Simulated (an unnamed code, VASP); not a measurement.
## Ga35CN36 (C_Ga) in two plane-wave programs

One calculation is typed for both programs; each brings its own data sets. How far apart do they land? Of the first pair: The structure shown is the start of the unnamed-code relaxation below; VASP solves that cell, so the two are compared at the walk's first step.

Program: the unnamed code. Level of theory: plane waves, with VASP 6.6.1 beside it; r2SCAN. Results are calculated unless marked as measured.

## 1. Starting point

The cell holds 72 atoms: 35 Ga, 36 N and 1 C. Its edges and angles: a = 9.550 Å, b = 9.550 Å, c = 10.368 Å, α = 90.0°, β = 90.0°, γ = 120.0°. It derives from GaN (GaN (P6_3mc)). Nearest the centre at fractional (0.444, 0.556, 0.500): C72 at 0.05 Å, N56 at 1.91 Å, N52 at 1.92 Å, N40 at 1.93 Å, N55 at 1.97 Å, Ga2 at 3.14 Å, Ga33 at 3.15 Å, Ga18 at 3.16 Å. The cell carries charge +1.

Coordinates:

```xyz
72
Lattice="9.5498 0.0000 0.0000 -4.7749 8.2704 0.0000 0.0000 0.0000 10.3677" Properties=species:S:1:pos:R:3 pbc="T T T"
Ga    1.6201    0.8836    2.6082
Ga    0.0442    1.8594    5.1702
Ga    1.5638    0.9032    7.8095
Ga    0.0187    1.8171    0.0368
Ga    0.0347    3.6447    2.5691
Ga   -1.5779    4.5625    5.1435
Ga   -0.0142    3.6529    7.8133
Ga   -1.5722    4.5613    0.0271
Ga   -1.6102    6.4763    2.6028
Ga   -3.1577    7.3104    5.1919
Ga   -1.6064    6.3939    7.7430
Ga   -3.1780    7.3953    0.0187
Ga    4.8158    0.9417    2.5698
Ga    3.2084    1.8791    5.1921
Ga    4.8242    0.9271    7.7692
Ga    3.1811    1.8497    0.0439
Ga    3.1376    3.6883    2.5714
Ga    3.1353    3.6878    7.7786
Ga    1.5933    4.6196   10.3197
Ga    1.5546    6.4192    2.5565
Ga   -0.0164    7.3246    5.2181
Ga    1.6219    6.4712    7.7619
Ga    0.0352    7.3745    0.0224
Ga    7.9690    0.9500    2.5496
Ga    6.3944    1.8579    5.1428
Ga    7.9563    0.9008    7.8177
Ga    6.3443    1.8808   10.3503
Ga    6.3357    3.7148    2.5922
Ga    4.8085    4.5879    5.2156
Ga    6.3657    3.6973    7.7260
Ga    4.8011    4.5855   10.3214
Ga    4.7302    6.4335    2.5650
Ga    3.1992    7.3064    5.1645
Ga    4.7601    6.4236    7.7242
Ga    3.1549    7.3907    0.0079
N     1.6320    0.9346    4.5655
N    -0.0408    1.8263    1.9221
N     1.6213    0.9164    9.6841
N     0.0239    1.8789    7.1481
N    -0.0066    3.6773    4.5900
N    -1.6114    4.5997    1.9029
N    -0.0062    3.6796    9.6749
N    -1.6048    4.6021    7.0847
N    -1.5712    6.4250    4.4955
N    -3.2169    7.3474    1.9853
N    -1.5986    6.4020    9.7633
N    -3.1337    7.3541    7.1265
N     4.8042    0.9570    4.5544
N     3.1350    1.8510    1.9494
N     4.7423    0.9419    9.7544
N     3.1807    1.8364    7.0825
N     3.1861    3.6989    4.5847
N     1.5989    4.5459    1.9402
N     3.1419    3.6973    9.7064
N     1.6013    4.5505    7.1537
N     1.6276    6.4030    4.5588
N    -0.0020    7.3261    1.9055
N     1.5633    6.4671    9.7019
N     0.0345    7.3725    7.1619
N     7.9411    0.8720    4.5406
N     6.3784    1.8824    1.9292
N     7.9540    0.9335    9.6767
N     6.4117    1.8549    7.1192
N     6.3302    3.7024    4.5622
N     4.8113    4.5850    1.9156
N     6.3835    3.7181    9.7448
N     4.7963    4.5507    7.1431
N     4.7912    6.4795    4.5457
N     3.2013    7.3894    1.9215
N     4.8153    6.4346    9.7537
N     3.1972    7.3241    7.0929
C     1.5966    4.6195    5.1361
```

## 2. The unnamed code: relaxation, r2SCAN

The unnamed code runs on its PAW soft_1 files.

The two programs are compared at the cell with which this relaxation starts, whose forces are those of its first step.

The input, input.yaml:

```yaml
crystal:
  lattice:
    - [9.54981763, 0.0, 0.0]
    - [-4.77490882, 8.27038467, 0.0]
    - [0.0, 0.0, 10.36766323]
  atoms:
    - { symbol: Ga, position: [0.22222222, 0.11111111, 0.24955312] }
    - { symbol: Ga, position: [0.11111111, 0.22222222, 0.49955312] }
    - { symbol: "N", position: [0.22222222, 0.11111111, 0.43794688] }
    - { symbol: "N", position: [0.11111111, 0.22222222, 0.18794688] }
    - { symbol: Ga, position: [0.22222222, 0.11111111, 0.74955312] }
    - { symbol: Ga, position: [0.11111111, 0.22222222, 0.99955312] }
    - { symbol: "N", position: [0.22222222, 0.11111111, 0.93794688] }
    - { symbol: "N", position: [0.11111111, 0.22222222, 0.68794688] }
    - { symbol: Ga, position: [0.22222222, 0.44444444, 0.24955312] }
    - { symbol: Ga, position: [0.11111111, 0.55555556, 0.49955312] }
    - { symbol: "N", position: [0.22222222, 0.44444444, 0.43794688] }
    - { symbol: "N", position: [0.11111111, 0.55555556, 0.18794688] }
    - { symbol: Ga, position: [0.22222222, 0.44444444, 0.74955312] }
    - { symbol: Ga, position: [0.11111111, 0.55555556, 0.99955312] }
    - { symbol: "N", position: [0.22222222, 0.44444444, 0.93794688] }
    - { symbol: "N", position: [0.11111111, 0.55555556, 0.68794688] }
    - { symbol: Ga, position: [0.22222222, 0.77777778, 0.24955312] }
    - { symbol: Ga, position: [0.11111111, 0.88888889, 0.49955312] }
    - { symbol: "N", position: [0.22222222, 0.77777778, 0.43794688] }
    - { symbol: "N", position: [0.11111111, 0.88888889, 0.18794688] }
    - { symbol: Ga, position: [0.22222222, 0.77777778, 0.74955312] }
    - { symbol: Ga, position: [0.11111111, 0.88888889, 0.99955312] }
    - { symbol: "N", position: [0.22222222, 0.77777778, 0.93794688] }
    - { symbol: "N", position: [0.11111111, 0.88888889, 0.68794688] }
    - { symbol: Ga, position: [0.55555556, 0.11111111, 0.24955312] }
    - { symbol: Ga, position: [0.44444444, 0.22222222, 0.49955312] }
    - { symbol: "N", position: [0.55555556, 0.11111111, 0.43794688] }
    - { symbol: "N", position: [0.44444444, 0.22222222, 0.18794688] }
    - { symbol: Ga, position: [0.55555556, 0.11111111, 0.74955312] }
    - { symbol: Ga, position: [0.44444444, 0.22222222, 0.99955312] }
    - { symbol: "N", position: [0.55555556, 0.11111111, 0.93794688] }
    - { symbol: "N", position: [0.44444444, 0.22222222, 0.68794688] }
    - { symbol: Ga, position: [0.55555556, 0.44444444, 0.24955312] }
    - { symbol: C, position: [0.44444444, 0.55555556, 0.49955312] }
    - { symbol: "N", position: [0.55555556, 0.44444444, 0.43794688] }
    - { symbol: "N", position: [0.44444444, 0.55555556, 0.18794688] }
    - { symbol: Ga, position: [0.55555556, 0.44444444, 0.74955312] }
    - { symbol: Ga, position: [0.44444444, 0.55555556, 0.99955312] }
    - { symbol: "N", position: [0.55555556, 0.44444444, 0.93794688] }
    - { symbol: "N", position: [0.44444444, 0.55555556, 0.68794688] }
    - { symbol: Ga, position: [0.55555556, 0.77777778, 0.24955312] }
    - { symbol: Ga, position: [0.44444444, 0.88888889, 0.49955312] }
    - { symbol: "N", position: [0.55555556, 0.77777778, 0.43794688] }
    - { symbol: "N", position: [0.44444444, 0.88888889, 0.18794688] }
    - { symbol: Ga, position: [0.55555556, 0.77777778, 0.74955312] }
    - { symbol: Ga, position: [0.44444444, 0.88888889, 0.99955312] }
    - { symbol: "N", position: [0.55555556, 0.77777778, 0.93794688] }
    - { symbol: "N", position: [0.44444444, 0.88888889, 0.68794688] }
    - { symbol: Ga, position: [0.88888889, 0.11111111, 0.24955312] }
    - { symbol: Ga, position: [0.77777778, 0.22222222, 0.49955312] }
    - { symbol: "N", position: [0.88888889, 0.11111111, 0.43794688] }
    - { symbol: "N", position: [0.77777778, 0.22222222, 0.18794688] }
    - { symbol: Ga, position: [0.88888889, 0.11111111, 0.74955312] }
    - { symbol: Ga, position: [0.77777778, 0.22222222, 0.99955312] }
    - { symbol: "N", position: [0.88888889, 0.11111111, 0.93794688] }
    - { symbol: "N", position: [0.77777778, 0.22222222, 0.68794688] }
    - { symbol: Ga, position: [0.88888889, 0.44444444, 0.24955312] }
    - { symbol: Ga, position: [0.77777778, 0.55555556, 0.49955312] }
    - { symbol: "N", position: [0.88888889, 0.44444444, 0.43794688] }
    - { symbol: "N", position: [0.77777778, 0.55555556, 0.18794688] }
    - { symbol: Ga, position: [0.88888889, 0.44444444, 0.74955312] }
    - { symbol: Ga, position: [0.77777778, 0.55555556, 0.99955312] }
    - { symbol: "N", position: [0.88888889, 0.44444444, 0.93794688] }
    - { symbol: "N", position: [0.77777778, 0.55555556, 0.68794688] }
    - { symbol: Ga, position: [0.88888889, 0.77777778, 0.24955312] }
    - { symbol: Ga, position: [0.77777778, 0.88888889, 0.49955312] }
    - { symbol: "N", position: [0.88888889, 0.77777778, 0.43794688] }
    - { symbol: "N", position: [0.77777778, 0.88888889, 0.18794688] }
    - { symbol: Ga, position: [0.88888889, 0.77777778, 0.74955312] }
    - { symbol: Ga, position: [0.77777778, 0.88888889, 0.99955312] }
    - { symbol: "N", position: [0.88888889, 0.77777778, 0.93794688] }
    - { symbol: "N", position: [0.77777778, 0.88888889, 0.68794688] }
  host:
    repeats: [3, 3, 2]
    atoms:
      - { symbol: Ga, position: [0.66666667, 0.33333333, 0.49910624] }
      - { symbol: Ga, position: [0.33333333, 0.66666667, 0.99910624] }
      - { symbol: "N", position: [0.66666667, 0.33333333, 0.87589376] }
      - { symbol: "N", position: [0.33333333, 0.66666667, 0.37589376] }
total_charge: 1
basis:
  ecutwfc: 500
  xc_grid: 2
hamiltonian:
  xc: r2scan
  pseudopotentials: { kind: paw, paw: { folder: soft_1 } }
kpoints:
  mp_grid: { grid: [1, 1, 1], shift: [0.25, 0.25, 0.25] }
scf:
  occupations: { method: fixed }
  max_iter: 100
output:
  forces: true
  charged_corrections:
    epsilon: [5.83, 5.83, 6.02]
    static_epsilon: [10.1, 10.1, 11.19]
    defect_position: [0.444444, 0.555556, 0.499553]
relax:
  f_tol: 0.02
  max_steps: 80
  random_displacement: { amplitude: 0.05, seed: 9696 }
checkpoint:
  write: "../qp1.relax.run"
  compress: false
  write_wavefunctions: true
  write_every: 100000
```

Started as:

```console
dft run input.yaml --threads 8 --pin off --max-ram 15073MiB --backend cpu --events-out ev --progress --plain --runs-dir out
```

Numbers of over 12 decimals in the logs are rounded to 6 here.

What it wrote:

```text
Engine: dft, aarch64-unknown-linux-gnu
Pseudopotentials: kind: paw
Pseudopotential: Ga, paw, valence charge 13, recommended cutoff 500 eV (meta_gga), soft_1/Ga.paw
Pseudopotential: N, paw, valence charge 5, recommended cutoff 500 eV (meta_gga), soft_1/N.paw
Pseudopotential: C, paw, valence charge 4, recommended cutoff 500 eV (meta_gga), soft_1/C.paw
Functional definition: r2SCAN
  parameter k0 = 0.174
  parameter k1 = 0.065
  parameter a1 = 4.9479
  exchange = r2scan_x(k0 = k0, k1 = k1, a1 = a1)
  correlation = r2scan_c
Crystal: 72 atoms, lattice volume = 818.845 Å³
Basis set: ecut = 500 eV, 20899 PW (Γ), exchange–correlation on 144×144×160 points (8 copies of the dense FFT grid, shifted against one another)
Bands: 391, of which v1, the nominal top of the filled ones, is band 319 counted from 1 (318 counted from 0)
Symmetry: 1 space group operations
k-points: 1
Non-local potential: Ga, projectors of the file, l = 0: 2, l = 1: 2, l = 2: 3, l = 3: 1
Non-local potential: N, projectors of the file, l = 0: 2, l = 1: 2, l = 2: 1
Non-local potential: C, projectors of the file, l = 0: 2, l = 1: 2, l = 2: 1
PAW form: soft (Blöchl's): semilocal exchange-correlation on the pseudo side does not see the compensation charge
PAW frozen core: Ga, regenerated for the run's functional (the file was generated under x = pbe(κ = 0.804, μ = 0.219515), c = pbe(β = 0.066725))
PAW frozen core: N, regenerated for the run's functional (the file was generated under x = pbe(κ = 0.804, μ = 0.219515), c = pbe(β = 0.066725))
PAW frozen core: C, regenerated for the run's functional (the file was generated under x = pbe(κ = 0.804, μ = 0.219515), c = pbe(β = 0.066725))
PAW one-centre angular grid: Ga, 590 points (default); XC on 160 Gauss nodes
PAW one-centre angular grid: N, 302 points (default); XC on 160 Gauss nodes
PAW one-centre angular grid: C, 302 points (default); XC on 219 of its mesh's 2255 points in the sphere
Initial density: superposition of atomic densities (chi_scale 0.1, normalization cell, long waves kept (reshape's long-wave potential 0.30 eV rms))
Initial wavefunctions: pseudopotential atomic-orbital guess
Functional: x = r2scan, c = r2scan; τ floored in thin density (d = 2e-4 eV/Å³)
SCF iter   1: F=—  HF=-146837.517475 eV  |F-HF|=—  |Δ(HF+E_count)|=         —  Δρ=1.22e-1  dr2=1.10e2  dr2_τ=1.02e1  ethr=3.10e-3  ⟨swp⟩=4.0  Hψ=1017  notcnv=0  defer=67
preconditioner: auto → Resta (q_TF=auto, 2.617 Å⁻¹)  ε∞=4.3  [insulator: Δε(μ)=3.781 eV  Ē_g=17.949 eV  n_scr=236 (ndim 8)  ℏωp=32.8 eV  f_vac=0.000  ε∞_Penn≈4.3]
SCF iter   2: F=—  HF=-146813.677014 eV  |F-HF|=—  |Δ(HF+E_count)|=    2.38e1  Δρ=5.36e-2  dr2=1.39e1  dr2_τ=1.56e0  ethr=3.10e-3  ⟨swp⟩=3.0  Hψ=752  notcnv=0  defer=69
SCF iter   3: F=—  HF=-146814.127257 eV  |F-HF|=—  |Δ(HF+E_count)|=   4.50e-1  Δρ=2.00e-2  dr2=2.47e0  dr2_τ=1.57e-1  ethr=2.17e-3  ⟨swp⟩=2.0  Hψ=431  notcnv=0  defer=68
SCF iter   4: F=—  HF=-146813.944913 eV  |F-HF|=—  |Δ(HF+E_count)|=   1.82e-1  Δρ=5.55e-3  dr2=2.36e-1  dr2_τ=3.19e-2  ethr=3.87e-4  ⟨swp⟩=2.0  Hψ=747  notcnv=0  defer=70
SCF iter   5: F=—  HF=-146813.967878 eV  |F-HF|=—  |Δ(HF+E_count)|=   2.30e-2  Δρ=3.15e-3  dr2=7.33e-2  dr2_τ=8.53e-3  ethr=3.70e-5  ⟨swp⟩=3.0  Hψ=647  notcnv=0  defer=70
SCF iter   6: F=—  HF=-146813.969552 eV  |F-HF|=—  |Δ(HF+E_count)|=   1.67e-3  Δρ=1.24e-3  dr2=1.33e-2  dr2_τ=6.27e-4  ethr=1.15e-5  ⟨swp⟩=3.0  Hψ=435  notcnv=0  defer=70
SCF iter   7: F=—  HF=-146813.968693 eV  |F-HF|=—  |Δ(HF+E_count)|=   8.59e-4  Δρ=2.96e-4  dr2=8.69e-4  dr2_τ=3.16e-5  ethr=2.08e-6  ⟨swp⟩=2.0  Hψ=645  notcnv=0  defer=70
SCF iter   8: F=—  HF=-146813.969201 eV  |F-HF|=—  |Δ(HF+E_count)|=   5.08e-4  Δρ=1.10e-4  dr2=1.01e-4  dr2_τ=1.00e-5  ethr=1.36e-7  ⟨swp⟩=2.0  Hψ=712  notcnv=0  defer=70
SCF iter   9: F=-146813.969188 eV  HF=-146813.969190 eV  |F-HF|=1.55e-6  |Δ(HF+E_count)|=   1.09e-5  Δρ=3.02e-5  dr2=6.67e-6  dr2_τ=4.54e-7  ethr=1.57e-9  ⟨swp⟩=2.0  Hψ=1357  notcnv=0
SCF 1 converged in 9 iterations: F = -146813.969188 eV  dr2 = 6.67e-6
  greatest PAW one-centre occupation: 0.994 electrons in one spin orbital (limit 2), on the Ga atom at site 12 (counted from 0), in its partial waves of l = 2
relax step   1: F+E_penalty+E_count = -146813.96918821 eV  Δ(F+E_penalty+E_count) = +0.000e0 eV  max|allowed force component| = 3.452e0 eV/Å  Δτ_max = 0.0000 Å  (9 SCF iters, dr2 threshold 1.00e-5 eV, accepted)
Initial density: handed on by an earlier stage of this run
Initial wavefunctions: those handed on with the density
iter 1 solved again at ethr=1.38e-4 eV; its pass at ethr=3.10e-3 eV (dr2=8.79e-1 eV) is discarded
SCF iter   1: F=—  HF=-146816.490066 eV  |F-HF|=—  |Δ(HF+E_count)|=         —  Δρ=1.64e-2  dr2=8.83e-1  dr2_τ=2.76e0  ethr=1.38e-4  ⟨swp⟩=1.0  Hψ=1381  notcnv=0  defer=68
[...]
--- Relaxed structure (7 steps of the walk, 6 accepted, 0 SCFs on fresh bases) ---
  F+E_penalty+E_count = -146818.78328534 eV   max|allowed force component| = 1.103e-2 eV/Å
  atoms:
    - { symbol: Ga, position: [0.223054, 0.111458, 0.248597] }
    - { symbol: Ga, position: [0.117887, 0.225123, 0.500744] }
    - { symbol: N, position: [0.222003, 0.110796, 0.436982] }
    - { symbol: N, position: [0.113644, 0.225956, 0.190221] }
    - { symbol: Ga, position: [0.222798, 0.110976, 0.751187] }
    - { symbol: Ga, position: [0.112773, 0.225010, 0.999166] }
    - { symbol: N, position: [0.222942, 0.112257, 0.939293] }
    - { symbol: N, position: [0.111902, 0.221678, 0.687278] }
    - { symbol: Ga, position: [0.230842, 0.448659, 0.252389] }
    - { symbol: Ga, position: [0.118272, 0.560598, 0.500861] }
    - { symbol: N, position: [0.264633, 0.466602, 0.448407] }
    - { symbol: N, position: [0.113608, 0.554045, 0.190308] }
    - { symbol: Ga, position: [0.224342, 0.445345, 0.740729] }
    - { symbol: Ga, position: [0.112823, 0.555147, 0.999197] }
    - { symbol: N, position: [0.224870, 0.446092, 0.930750] }
    - { symbol: N, position: [0.111935, 0.556633, 0.687414] }
    - { symbol: Ga, position: [0.223124, 0.778015, 0.248518] }
    - { symbol: Ga, position: [0.111545, 0.889536, 0.500367] }
    - { symbol: N, position: [0.222239, 0.778854, 0.436879] }
    - { symbol: N, position: [0.111973, 0.889152, 0.187960] }
    - { symbol: Ga, position: [0.222923, 0.778274, 0.751285] }
    - { symbol: Ga, position: [0.111602, 0.889528, 0.999895] }
    - { symbol: N, position: [0.222973, 0.778098, 0.939387] }
    - { symbol: N, position: [0.112002, 0.889147, 0.688752] }
    - { symbol: Ga, position: [0.556819, 0.111632, 0.249610] }
    - { symbol: Ga, position: [0.440570, 0.225098, 0.500801] }
    - { symbol: N, position: [0.554826, 0.111203, 0.439025] }
    - { symbol: N, position: [0.447015, 0.225935, 0.190349] }
    - { symbol: Ga, position: [0.556559, 0.111519, 0.750253] }
    - { symbol: Ga, position: [0.445878, 0.225033, 0.999229] }
    - { symbol: N, position: [0.555433, 0.111438, 0.938997] }
    - { symbol: N, position: [0.444448, 0.221706, 0.687382] }
    - { symbol: Ga, position: [0.552585, 0.448562, 0.252458] }
    - { symbol: C, position: [0.445129, 0.556124, 0.499529] }
    - { symbol: N, position: [0.535537, 0.465548, 0.448587] }
    - { symbol: N, position: [0.445305, 0.555766, 0.181956] }
    - { symbol: Ga, position: [0.555752, 0.445346, 0.740838] }
    - { symbol: Ga, position: [0.444951, 0.556171, 0.994965] }
    - { symbol: N, position: [0.554999, 0.446096, 0.930864] }
    - { symbol: N, position: [0.445190, 0.555952, 0.652124] }
    - { symbol: Ga, position: [0.552455, 0.770234, 0.252358] }
    - { symbol: Ga, position: [0.440481, 0.882822, 0.500904] }
    - { symbol: N, position: [0.534527, 0.736371, 0.448461] }
    - { symbol: N, position: [0.447045, 0.887481, 0.190282] }
    - { symbol: Ga, position: [0.555848, 0.776775, 0.740749] }
    - { symbol: Ga, position: [0.445954, 0.888292, 0.999194] }
    - { symbol: N, position: [0.555003, 0.776227, 0.930746] }
    - { symbol: N, position: [0.444581, 0.889159, 0.687440] }
    - { symbol: Ga, position: [0.889523, 0.111592, 0.249470] }
[...]
- { symbol: Ga, position: [0.889516, 0.444318, 0.249625] }
    - { symbol: Ga, position: [0.776010, 0.560535, 0.500827] }
    - { symbol: N, position: [0.889885, 0.446219, 0.439036] }
    - { symbol: N, position: [0.775171, 0.554109, 0.190325] }
    - { symbol: Ga, position: [0.889647, 0.444585, 0.750243] }
    - { symbol: Ga, position: [0.776092, 0.555241, 0.999238] }
    - { symbol: N, position: [0.889647, 0.445652, 0.938977] }
    - { symbol: N, position: [0.779319, 0.556621, 0.687378] }
    - { symbol: Ga, position: [0.889703, 0.778087, 0.248580] }
    - { symbol: Ga, position: [0.776023, 0.883216, 0.500760] }
    - { symbol: N, position: [0.890275, 0.779034, 0.436964] }
    - { symbol: N, position: [0.775152, 0.887456, 0.190240] }
    - { symbol: Ga, position: [0.890216, 0.778343, 0.751217] }
    - { symbol: Ga, position: [0.776101, 0.888342, 0.999187] }
    - { symbol: N, position: [0.888843, 0.778162, 0.939311] }
    - { symbol: N, position: [0.779495, 0.889196, 0.687302] }
```

Run time: 4.5 min. Hardware: 8 threads of Arm Neoverse N1, shared host; peak memory 2.8 GiB.

Reading the cycles: dr2 is the Hartree energy of the density residual (eV), the measure of convergence; HF is the Harris–Foulkes estimate of the energy, which meets the free energy F at convergence.

(Continued in part 2 of 2.)

[Lines on the potential files, build, host, timing and source positions are cut from VASP's logs without a mark.]

[Logs are printed without paths, hosts, clocks, repeated set-up lines and the standing remarks that a program may print on its own settings, such as how far it seeks lower states.]

[Hosts, paths, dates, database ids (printed as entryN), source tags and the programs' standing remarks are cut or masked in the printed files.]

[VASP runs that did not converge can be left out without a line of their own.]
